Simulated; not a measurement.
## Calculated field gradients at the nuclei for ZrO2

The cell is an entry of the Crystallography Open Database (COD) whose atoms were relaxed with PBE, the cell held.

Space group Pca2_1 (No. 29); a = 5.2600, b = 5.0680, c = 5.0770 Å.

| site | Wyckoff | site symmetry | x | y | z |
| --- | --- | --- | --- | --- | --- |
| Zr | 4a | 1 | 0.9690 | 0.7329 | 0.7535 |
| O5 | 4a | 1 | 0.6315 | 0.9287 | 0.8894 |
| O9 | 4a | 1 | 0.7672 | 0.4610 | 0.0011 |

One atom of each set is listed.

Computed with an electronic-structure code: DFT, PBE, plane waves and PAW, scalar-relativistic, 420 eV cutoff, Γ-centred 4×4×4 k-points, Fermi–Dirac smearing 0.02 eV.

C_Q = eQV_zz/h, which is 24.18 MHz for Q = 1 b and V_zz = 10²¹ V/m²; η = (V_xx − V_yy)/V_zz.

⁹¹Zr: I = 5/2, Q = -176.0 mb; ¹⁷O: I = 5/2, Q = -25.58 mb. Quadrupole moments are those of Pyykkö's year-2017 table.

```tsv
site	atoms	first shell	V_xx, V_yy, V_zz (10²¹ V/m²)	η	C_Q (MHz)
Zr	4	7 O at 2.04–2.26 Å	-0.39, -4.03, 4.42	0.82	-18.8
O5	4	3 Zr at 2.04–2.16 Å; also 1 Zr at 3.28 Å	0.44, 2.09, -2.53	0.65	1.57
O9	4	4 Zr at 2.13–2.26 Å	-0.80, -1.28, 2.09	0.23	-1.29
```

At this cell the PBE pressure is 6 GPa, so with PBE the cell would grow if it were relaxed. Without spin–orbit coupling (the program notes it for Zr) the gradients can shift by some per cent, and by up to a factor of two, as the program warns.

The run behind this (12 atoms in its input) took 85 s (wall time) on one thread of Arm Neoverse V1. Command: `dft run input.yaml --threads 1 --pin off --max-ram 3072MiB --backend cpu --events-out ev --progress --plain --runs-dir out`. The host was shared with other jobs. The program was a development build.
